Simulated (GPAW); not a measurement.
Crystal: FePbO3.

```
Pb Fe O
1.0
     7.89509    0.00000    0.00000
     0.00000    3.94754    0.00000
     0.00000    0.00000    3.94754
Pb Fe O
2 2 6
Direct
  0.00000 0.00000 0.00000
  0.50000 0.00000 0.00000
  0.25000 0.50000 0.50000
  0.75000 0.50000 0.50000
  0.00000 0.50000 0.50000
  0.50000 0.50000 0.50000
  0.25000 0.00000 0.50000
  0.75000 0.00000 0.50000
  0.25000 0.50000 0.00000
  0.75000 0.50000 0.00000
```

Measurements of this composition are mostly on another form, of space group No. 63.

Alike in all runs: program GPAW 26.7.0; functional PBEsol; potentials or basis PAW data sets generated in the run's folder for this functional; cutoff 800 eV; basis pw; k mesh 3 × 6 × 6; occupations fermi-dirac, width 0.05 eV.

The same cell was started in several ways:

| start | free energy over the lowest (meV/atom) | net moment (μB) | site or absolute moments (μB) | gap |
| --- | --- | --- | --- | --- |
| collinear spin, ferromagnetic start of up to 3 μB | 0.0 | 7.68 | Pb +0.03; Fe +3.07; O +0.14 | none (metal or under the smearing width) |
| no spin polarisation | 184.0 | - | - | none (metal or under the smearing width) |
| collinear spin, ferromagnetic start of up to 4.5 μB | 0.0 | 7.68 | Pb +0.03; Fe +3.07; O +0.14 | none (metal or under the smearing width) |
| collinear spin, antiferromagnetic start of up to 3 μB | 4.2 | 0.00 | Pb -0.00; Fe +3.02, -3.02; O +0.00, +0.11, -0.11 | none (metal or under the smearing width) |
| collinear spin, antiferromagnetic start of up to 4.5 μB | 4.2 | 0.00 | Pb -0.00; Fe +3.02, -3.02; O +0.00, +0.11, -0.11 | none (metal or under the smearing width) |

The spin-polarised runs without a constraint all converged, yet they end up to 4 meV/atom apart: a converged run can sit in a state that isn't the lowest. Allowing spin polarisation gains 184 meV/atom. A still lower state may exist.

Caveats: semilocal functionals often make such compounds metallic where correlation or magnetic order opens a gap, which also shifts bond lengths.

Timing: 5 timed runs behind this (PBEsol single point; inputs of 10 atoms) needed 4.4 to 12 min of wall time each (median 10 min), on one thread of Arm Neoverse V1. The hosts were shared, so the times are rough.
